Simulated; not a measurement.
# EuNiGe3 (I4mm): further runs

The runs below take EuNiGe3 through relaxation of cell and atoms, single point, with revPBE+D4, BLYP+D3(BJ), BLYP+D4, PBE.

Program: an electronic-structure code. These are calculated values, not measurements. Logs are shortened: lines on timing, memory, paths and dates and some standing lists are left out, and cuts for length are marked.

### 1 The structure

It takes space group I4mm (No. 107, tetragonal). Conventional cell: a = 4.332 Å, b = 4.332 Å, c = 9.813 Å, α = 90.00°, β = 90.00°, γ = 90.00°. Eu (site symmetry 4mm) has 12 Ge at 3.17 to 3.30 Å and 5 Ni at 3.38 to 3.42 Å as nearest neighbours. Around Ge (site symmetry 4mm) lie 1 Ni at 2.33 Å. Around Ge (site symmetry 2mm) lie 2 Ni at 2.37 Å and 2 Ge at 2.70 Å. Around Ni (site symmetry 4mm) lie 5 Ge at 2.33 to 2.37 Å.

The cell is a database's computed one.

### 2 Relaxation of cell and atoms, revPBE+D4, collinear spin, ferromagnetic start

Contents of input.yaml:

```yaml
crystal:
  lattice:
    - [-2.16576158, 2.16576158, 4.90647987]
    - [2.16576158, -2.16576158, 4.90647987]
    - [2.16576158, 2.16576158, -4.90647987]
  atoms:
    - { symbol: Eu, position: [0.00163299, 0.00163299, 0.0], spin: 7.0 }
    - { symbol: Ge, position: [0.58318451, 0.58318451, 0.0] }
    - { symbol: Ge, position: [0.74737291, 0.24737291, 0.5] }
    - { symbol: Ge, position: [0.24737291, 0.74737291, 0.5] }
    - { symbol: Ni, position: [0.34593768, 0.34593768, 0.0], spin: 1.0 }
hamiltonian:
  xc: revpbe
  pseudopotentials: { kind: paw }
  dispersion: d4
magnetization:
  spin_polarized: true
kpoints:
  mp_grid: { grid: [9, 9, 9] }
scf:
  occupations: { method: fermi_dirac, width: 0.05 }
output:
  forces: true
  stress: true
  write_density: true
  write_potential: true
  elf: true
  volumetric_format: npy
relax:
  f_tol: 0.01
  max_steps: 40
  cell: { stress_tol: 0.05 }
```

Potentials or basis: built-in PAW.

The run is started by

```console
> dft run input.yaml --threads 2 --pin off --max-ram 5632MiB --backend cpu --events-out ev --progress --plain --runs-dir out
```

Log:

```text
Warning: RAYON_NUM_THREADS=2 ignored (pool sized by the plan → 2); use --threads N
Engine: dft, x86_64-unknown-linux-gnu
Pseudopotentials: kind: paw
Pseudopotential: Eu, paw, valence charge 17, recommended cutoff 420 eV (normal), Eu.paw
Pseudopotential: Ge, paw, valence charge 14, recommended cutoff 420 eV (normal), Ge.paw
Pseudopotential: Ni, paw, valence charge 18, recommended cutoff 420 eV (normal), Ni.paw
Functional definition: revPBE
  parameter kappa = 1.245
  parameter beta = 0.06672455060314922
  exchange = pbe_x(kappa = kappa, mu = beta*pi^2/3)
  correlation = pbe_c(beta = beta)
Crystal: 5 atoms, lattice volume = 92.056 Å³
Basis set: ecut = 420 eV, 1761 PW (Γ), exchange–correlation on 80×80×80 points (8 copies of the dense FFT grid, shifted against one another)
Bands: 51, of which v1, the nominal top of the filled ones, is band 39 counted from 1 (38 counted from 0)
Symmetry: 8 space group operations
Space group: I4mm (ITA 107), of the structure as read, at distance tolerance 4.5e-5 Å
Magnetic group: BNS 107.227 (UNI 887), of the structure as read, at distance tolerance 4.5e-5 Å
k-points: 75 of 729 (time reversal used)
Non-local potential: Eu, projectors of the file, l = 0: 3, l = 1: 2, l = 2: 2, l = 3: 3
Non-local potential: Ge, projectors of the file, l = 0: 2, l = 1: 2, l = 2: 3, l = 3: 1
Non-local potential: Ni, projectors of the file, l = 0: 3, l = 1: 2, l = 2: 3, l = 3: 1
PAW form: soft (Blöchl's): semilocal exchange-correlation on the pseudo side does not see the compensation charge
PAW frozen core: Eu, regenerated for the run's functional, and the local potential with it (the file was generated under x = pbe(κ = 0.804, μ = 0.2195149727645171), c = pbe(β = 0.06672455060314922))
PAW frozen core: Ge, regenerated for the run's functional, and the local potential with it (the file was generated under x = pbe(κ = 0.804, μ = 0.2195149727645171), c = pbe(β = 0.06672455060314922))
PAW frozen core: Ni, regenerated for the run's functional, and the local potential with it (the file was generated under x = pbe(κ = 0.804, μ = 0.2195149727645171), c = pbe(β = 0.06672455060314922))
PAW one-centre angular grid: Eu, 590 points (default); XC on 64 Gauss nodes
PAW one-centre angular grid: Ge, 590 points (default); XC on 64 Gauss nodes
PAW one-centre angular grid: Ni, 590 points (default); XC on 64 Gauss nodes
Initial density: superposition of atomic densities (chi_scale 0.1, normalization cell)
Starting moments: Σ|m| = 8 μB on 2 of 5 sites
Initial wavefunctions: pseudopotential atomic-orbital guess
Functional: x = revpbe(κ = 1.245, μ = 0.2195149727645171), c = pbe(β = 0.06672455060314922)
iter 1 solved again at ethr=1.15e-3 eV; its pass at ethr=3.10e-3 eV (dr2=8.82e-1 eV) is discarded
SCF iter   1: F=—  HF=-27517.476052 eV  |F-HF|=—  |Δ(HF+E_count)|=         —  Δρ=3.09e-2 (↑3.09e-2 ↓2.77e-2)  dr2=8.96e-1  dr2_m=5.52e-1  M=6.955 μB ∫|m|=7.315 μB  β_m=0.30  ethr=1.15e-3  ⟨swp⟩=1.2  Hψ=35130  notcnv=0
Mixer restart at iter 1: flushing history
preconditioner: auto → Kerker (q_TF=auto, 2.648 Å⁻¹)  [metal: Δε(μ)=0.007 eV  Ē_g=17.637 eV  σ=0.050 eV  W_gap=0.03  n_scr=32 (ndim 8)  ℏωp=31.7 eV  f_vac=0.000  D(μ)=4.61/eV (n_scr^D=36)]
spin=Collinear: Kerker preconditioning applied to the charge; magnetization (m = ρ↑ − ρ↓) channel mixes plain (no charge-response kernel on spin).
SCF iter   2: F=—  HF=-27518.209651 eV  |F-HF|=—  |Δ(HF+E_count)|=   7.34e-1  Δρ=3.21e-2 (↑2.00e-2 ↓3.21e-2)  dr2=1.16e0  dr2_m=4.21e-1  M=6.873 μB ∫|m|=7.211 μB  β_m=0.65  ethr=1.15e-3  ⟨swp⟩=2.5  Hψ=10263  notcnv=0
SCF iter   3: F=—  HF=-27519.551900 eV  |F-HF|=—  |Δ(HF+E_count)|=    1.34e0  Δρ=2.44e-2 (↑1.37e-2 ↓2.44e-2)  dr2=7.54e-1  dr2_m=2.45e-1  M=6.778 μB ∫|m|=7.096 μB  β_m=0.63  ethr=1.15e-3  ⟨swp⟩=2.8  Hψ=12758  notcnv=0  defer=137
SCF iter   4: F=—  HF=-27520.109402 eV  |F-HF|=—  |Δ(HF+E_count)|=   5.58e-1  Δρ=1.85e-2 (↑9.78e-3 ↓1.85e-2)  dr2=5.76e-1  dr2_m=6.19e-2  M=6.741 μB ∫|m|=6.994 μB  β_m=0.70  ethr=9.79e-4  ⟨swp⟩=2.6  Hψ=11701  notcnv=0  defer=434
[... 82 lines left out ...]
SCF iter   9: F=—  HF=-27520.137524 eV  |F-HF|=—  |Δ(HF+E_count)|=  3.27e-11  Δρ=1.21e-7 (↑1.21e-7 ↓9.30e-8)  dr2=3.18e-11  dr2_m=7.98e-13  M=6.755 μB ∫|m|=6.969 μB  β_m=0.92  ethr=1.00e-12  ⟨swp⟩=2.0  Hψ=13314  notcnv=0
SCF iter  10: F=—  HF=-27520.137524 eV  |F-HF|=—  |Δ(HF+E_count)|=  4.37e-11  Δρ=6.80e-8 (↑6.80e-8 ↓2.27e-8)  dr2=5.81e-12  dr2_m=7.74e-13  M=6.755 μB ∫|m|=6.969 μB  β_m=0.96  ethr=1.00e-12  ⟨swp⟩=2.0  Hψ=8498  notcnv=0
SCF iter  11: F=—  HF=-27520.137524 eV  |F-HF|=—  |Δ(HF+E_count)|=    0.00e0  Δρ=3.43e-8 (↑3.43e-8 ↓2.69e-8)  dr2=3.32e-12  dr2_m=5.88e-14  M=6.755 μB ∫|m|=6.969 μB  β_m=0.98  ethr=1.00e-12  ⟨swp⟩=1.0  Hψ=7650  notcnv=0
SCF iter  12: F=-27520.137524 eV  HF=-27520.137524 eV  |F-HF|=3.64e-12  |Δ(HF+E_count)|=  7.28e-12  Δρ=2.50e-8 (↑2.50e-8 ↓2.17e-8)  dr2=1.47e-12  dr2_m=3.72e-14  M=6.755 μB ∫|m|=6.969 μB  ethr=1.00e-12  ⟨swp⟩=4.9  Hψ=29997  notcnv=0
SCF 5 converged in 12 iterations: F = -27520.137524 eV  dr2 = 1.47e-12
relax step   5: F+E_penalty+E_count = -27520.13752424 eV  Δ(F+E_penalty+E_count) = +3.809e-4 eV  max|allowed force component| = 5.991e-4 eV/Å  Δτ_max = 0.0000 Å  P = +0.006 GPa  Ω = 90.999 Å³  stress off target by 8.71e-3 GPa  SCF on the basis re-selected at this cell (its energy is not comparable with the rows above)  (12 SCF iters)
basis re-selected at this cell: Δ(F+E_penalty+E_count) = +3.809e-4 eV, ΔP = +0.001 GPa vs the last step (what re-selecting the basis moved, of the pressure what is left beyond the Pulay correction that the steps carried, after the strain that the cell walked since its last selection, with what the two solves' SCF thresholds leave and, on support functions, any second-order correction that the steps lacked; it is no measure of the basis error at this ecutwfc). This SCF's stress stands 8.71e-3 GPa from its target on what of the cell is left free (relax.cell.stress_tol is 5.00e-2 GPa) and its largest allowed force component is 5.99e-4 eV/Å (relax.f_tol is 1.00e-2 eV/Å): within both
SCF converged after 12 iterations
Magnetization: 6.7554 μB (41.8777 up, 35.1223 down)
Absolute magnetization: 6.9728 μB (∫|ρ↑−ρ↓|, with the PAW one-centre terms)
Spin contamination: 0.1344 ħ² per cell (⟨S²⟩ above its minimum at these occupations)
Per-site moments (μB) at R_I (Å): [(6.680471488702406, 1.2979019332821315), (-0.010805811001754467, 0.9525073124326219), (-0.014111103594267654, 0.9759779354937209), (-0.014111103594267869, 0.9759779354937209), (-0.02070577078281408, 0.9525073124326219)]
Free energy (F): -27520.137524 eV
Harris-Foulkes:  -27520.137524 eV  (|F-HF|=3.64e-12)
Internal energy: -27520.115352 eV  (E = F + TS)
E sigma→0 (E₀):  -27520.126438 eV
Entropy (-TS):   -0.022172 eV (-4.434 meV/atom)
Fermi energy:    13.690543 eV
--- Per-component energies (eV) ---
  E_band       = -570.071074
  E_kinetic    = 977.750657
  E_local      = -12510.728110  (includes V_loc(G=0)·N_el)
  E_nonlocal   = 2351.587144
  E_hartree    = 5398.766602
  E_xc         = -495.101317
  E_vxc        = -513.540190  (∫ρ·V_xc dr)
  E_paw        = -14093.878590  (= ΣΔE_a)
  E_vpaw       = -1672.675364  (= ΣTr[D̂ρ^β])
  E_aug_tail   = 0.001668  (compensation charges beyond the density's cutoff)
  E_ewald      = -9145.044620
  E_disp       = -2.954458  (pairwise vdW)
  E_core_change = -0.514329  (= ΣΔE_core)
  E_smearing   = -0.022172  (= −TS)
  E_closure    = 0.000000  (closes the sum)
  Σ components = -27520.137524   (vs F -27520.137524, Δ=0.00e0)
--- Forces (eV/Å), atoms counted from 1 ---
  atom   1  Eu     0.00000000     0.00000000     0.00044559
  atom   2  Ge     0.00000000     0.00000000    -0.00059910
  atom   3  Ge     0.00000000     0.00000000     0.00010596
  atom   4  Ge    -0.00000000    -0.00000000     0.00010596
  atom   5  Ni     0.00000000     0.00000000    -0.00005837
  max |Σ_I F_I| component: 4.71e-8 eV/Å
--- Stress (GPa, compression-positive) ---
        0.004342       0.000000      -0.000000
        0.000000       0.004342      -0.000000
       -0.000000      -0.000000       0.008712
  P = ⅓ Tr σ = 0.0058 GPa (0.058 kbar)
--- Band table (eV; the first three rows and the last of 150) ---
  k-point 0 ↑: bands = ["-89.9000", "-50.2658", "-50.2658", "-50.2221", "-27.5932", "-10.9776", "-10.9719", "-10.9483", "-10.9483", "-10.9165", "-10.8667", "-10.8572", "-10.8375", "-10.8357", "-10.8357", "-10.8246", "-10.7884", "-10.7732", "-10.7658", "-10.7658", "-6.3992", "-6.3110", "-6.3110", "1.3283", "6.6029", "7.3666", "9.4077", "9.4077", "9.6348", "11.0736", "11.4458", "11.4651", "12.0657", "12.0657", "12.9598", "12.9598", "13.2963", "13.2963", "13.2999", "13.3506", "13.3711", "13.7962", "14.2692", "14.2692", "14.8083", "16.6692", "17.6675", "18.2051", "18.2051", "18.5945", "18.8984"]
  k-point 1 ↑: bands = ["-89.9000", "-50.2658", "-50.2658", "-50.2221", "-27.5924", "-10.9767", "-10.9645", "-10.9481", "-10.9439", "-10.9204", "-10.8635", "-10.8544", "-10.8455", "-10.8452", "-10.8343", "-10.8192", "-10.7904", "-10.7754", "-10.7671", "-10.7651", "-6.3960", "-6.3268", "-6.3230", "1.5362", "6.5887", "6.7534", "8.9953", "9.8263", "10.0632", "11.3419", "11.3779", "11.4318", "12.1416", "12.1732", "12.4606", "12.8146", "13.2903", "13.2937", "13.3096", "13.3177", "13.3688", "13.5245", "13.5669", "15.1506", "15.2202", "16.7720", "17.1162", "18.1477", "18.3423", "18.8768", "18.9888"]
  k-point 2 ↑: bands = ["-89.9000", "-50.2658", "-50.2658", "-50.2221", "-27.5906", "-10.9737", "-10.9481", "-10.9452", "-10.9347", "-10.9303", "-10.8680", "-10.8610", "-10.8540", "-10.8449", "-10.8311", "-10.8140", "-10.7944", "-10.7788", "-10.7709", "-10.7647", "-6.3892", "-6.3623", "-6.3537", "2.1289", "5.8532", "6.4074", "8.7193", "10.1393", "10.2346", "10.9903", "11.3294", "11.6332", "11.7275", "11.8919", "12.2162", "13.1553", "13.2770", "13.2803", "13.2946", "13.3107", "13.3526", "13.3682", "14.1774", "15.1132", "15.8820", "16.6765", "17.4718", "18.0377", "18.2499", "18.7390", "19.3010"]
  k-point 74 ↓: bands = ["-89.9163", "-50.2752", "-50.2752", "-50.2523", "-24.5408", "-10.9803", "-10.9721", "-10.9536", "-10.9522", "-10.9213", "-10.8681", "-10.8625", "-10.8457", "-10.8435", "-10.8399", "-10.8236", "-10.7921", "-10.7772", "-10.7678", "-10.7668", "-4.2636", "-4.0948", "-4.0672", "2.1913", "5.0297", "6.8308", "9.7245", "9.8286", "10.3941", "11.3037", "11.3340", "11.5171", "11.9732", "13.7904", "14.2984", "14.8301", "15.2876", "15.9404", "16.1828", "16.2903", "16.3833", "17.2045", "17.2692", "17.5338", "17.7504", "17.9797", "18.0270", "18.1475", "18.1624", "18.6033", "18.9076"]
--- Relaxed structure (4 steps of the walk, 4 accepted, 1 SCFs on fresh bases) ---
  F+E_penalty+E_count = -27520.13752424 eV   max|allowed force component| = 5.991e-4 eV/Å   (the final SCF, on the basis selected at the relaxed cell)
  cell:  # Å, volume = 90.9988 Å³
    - [-2.154103628479755, 2.154103628479755, 4.9027797515036875]
    - [2.154103628479755, -2.154103628479755, 4.9027797515036875]
    - [2.154103628479755, 2.154103628479755, -4.9027797515036875]
  atoms:
    - { symbol: Eu, position: [0.0020926656166260576, 0.0020926656166260576, -1.1306381385609138e-35] }
    - { symbol: Ge, position: [0.5823740600383628, 0.5823740600383628, 8.389975060319166e-34] }
    - { symbol: Ge, position: [0.7470749760459198, 0.24707497604591977, 0.5] }
    - { symbol: Ge, position: [0.24707497604591977, 0.7470749760459198, 0.5] }
    - { symbol: Ni, position: [0.3468843222531716, 0.3468843222531716, -7.402256645416867e-34] }
```

Run time: 2.3 min. Hardware: 2 threads of Intel Xeon 6975P-C (Granite Rapids), shared host; peak memory 0.83 GiB.

Results:

```yaml
Free_energy: -27520.1375 eV
Relaxed_volume: 18.20 Å³/atom
Relaxed_cell: a = 5.772 Å, b = 5.772 Å, c = 5.772 Å, α = 136.18°, β = 136.18°, γ = 63.71°
Space_group_after_relaxing_to_0.05_Å: I4mm (No. 107)
Energy_gained_by_relaxing: 0.8 meV/atom
Ionic_steps: 5
Pressure_after_relaxing: 0.0 GPa
Band_gap_on_the_k_mesh: none (metal or under the smearing width)
Net_moment: 6.76 μB per cell
Absolute_moment: 6.97 μB per cell
Site_moments: Eu +6.68; Ge -0.01; Ni -0.02 μB
```

Step by step:
| step | energy change (eV) | largest force (eV/Å) | volume (Å³) |
| --- | --- | --- | --- |
| 1 | 0.0000 | 0.0911 | 92.06 |
| 2 | -0.0039 | 0.0850 | 91.10 |
| 3 | -0.0044 | 0.0121 | 90.97 |
| 4 | -0.0044 | 0.0006 | 91.00 |
| 5 | -0.0040 | 0.0006 | 91.00 |

Final structure:
```
Eu Ge Ni
1.0
    -2.15410    2.15410    4.90278
     2.15410   -2.15410    4.90278
     2.15410    2.15410   -4.90278
Eu Ge Ni
1 3 1
Direct
  0.00209 0.00209 0.00000
  0.58237 0.58237 0.00000
  0.74707 0.24707 0.50000
  0.24707 0.74707 0.50000
  0.34688 0.34688 0.00000
```

Caveat: the plane-wave basis is chosen anew once the cell has moved, so the energies of steps on either side of that aren't comparable; spin-orbit coupling is left out, which moves the levels of the heavy elements; without U or exact exchange the f levels are misplaced, which can close gaps and shift moments and volumes; pairwise dispersion overbinds metals, which lowers pressure and volume; the PAW data sets come from PBE, with cores solved anew for the run's functional, which leaves a small shift of forces and pressure. The state reached can hang on the start; a lower one may exist.

### 3 Relaxation of cell and atoms, BLYP+D3(BJ), collinear spin, ferromagnetic start

input.yaml, as its differences from that of step 2:

```diff
@@ -12,5 +12,5 @@
 hamiltonian:
-  xc: revpbe
+  xc: blyp
   pseudopotentials: { kind: paw }
-  dispersion: d4
+  dispersion: d3bj
 magnetization:
```

Potentials or basis: built-in PAW.

The run is started by

```console
> dft run input.yaml --threads 2 --pin off --max-ram 5632MiB --backend cpu --events-out ev --progress --plain --runs-dir out
```

Run time: 1.7 min. Hardware: 2 threads of Intel Xeon 6975P-C (Granite Rapids), shared host; peak memory 0.83 GiB.

The run converged. Its results:

```yaml
Free_energy: -27557.8731 eV
Relaxed_volume: 18.36 Å³/atom
Relaxed_cell: a = 5.778 Å, b = 5.778 Å, c = 5.778 Å, α = 136.01°, β = 136.01°, γ = 63.97°
Space_group_after_relaxing_to_0.05_Å: I4mm (No. 107)
Energy_gained_by_relaxing: 0.3 meV/atom
Ionic_steps: 4
Pressure_after_relaxing: 0.0 GPa
Largest_force_after_relaxing: 0.009 eV/Å
Band_gap_on_the_k_mesh: none (metal or under the smearing width)
Net_moment: 6.76 μB per cell
Absolute_moment: 6.94 μB per cell
Site_moments: Eu +6.70; Ge -0.01; Ni -0.02 μB
```

Forces on the atoms (eV/Å):
```
Eu   0.000  0.000 -0.009
Ge   0.000  0.000  0.003
Ge   0.000  0.000  0.003
Ge   0.000  0.000  0.003
Ni   0.000  0.000  0.001
```

The path:
| step | energy change (eV) | largest force (eV/Å) | volume (Å³) |
| --- | --- | --- | --- |
| 1 | 0.0000 | 0.1444 | 92.06 |
| 2 | -0.0011 | 0.0639 | 91.92 |
| 3 | -0.0014 | 0.0092 | 91.81 |
| 4 | -0.0013 | 0.0092 | 91.81 |

Final structure:
```cif
data_structure
_symmetry_space_group_name_H-M 'P 1'
_symmetry_Int_Tables_number 1
_cell_length_a 5.7780
_cell_length_b 5.7780
_cell_length_c 5.7780
_cell_angle_alpha 136.007
_cell_angle_beta 136.007
_cell_angle_gamma 63.969
_cell_volume 91.81
loop_
_atom_site_label
_atom_site_type_symbol
_atom_site_fract_x
_atom_site_fract_y
_atom_site_fract_z
_atom_site_occupancy
Eu1 Eu 0.00200 0.00200 0.00000 1
Ge1 Ge 0.58210 0.58210 0.00000 1
Ge2 Ge 0.74743 0.24743 0.50000 1
Ge3 Ge 0.24743 0.74743 0.50000 1
Ni1 Ni 0.34654 0.34654 0.00000 1
```

Levels at points of the mesh, in eV from the Fermi level:
Spin up:
```csv
k point,band 38,band 39,band 40,band 41,band 42,band 43,band 44,band 45,band 46,band 47
"(0.00, 0.00, 0.00)",-0.40,-0.40,-0.35,-0.33,0.11,0.58,0.58,1.28,2.95,3.89
```
Spin down:
```tsv
k point	band 33	band 34	band 35	band 36	band 37	band 38
(0.00, 0.00, 0.00)	-1.57	-1.57	0.15	0.15	0.27	1.47
```

Caveat: the plane-wave basis is chosen anew once the cell has moved, so the energies of steps on either side of that aren't comparable; spin-orbit coupling is left out, which moves the levels of the heavy elements; without U or exact exchange the f levels are misplaced, which can close gaps and shift moments and volumes; pairwise dispersion overbinds metals, which lowers pressure and volume; the PAW data sets come from PBE, with cores solved anew for the run's functional, which leaves a small shift of forces and pressure.

(Continued in part 2 of 3.)
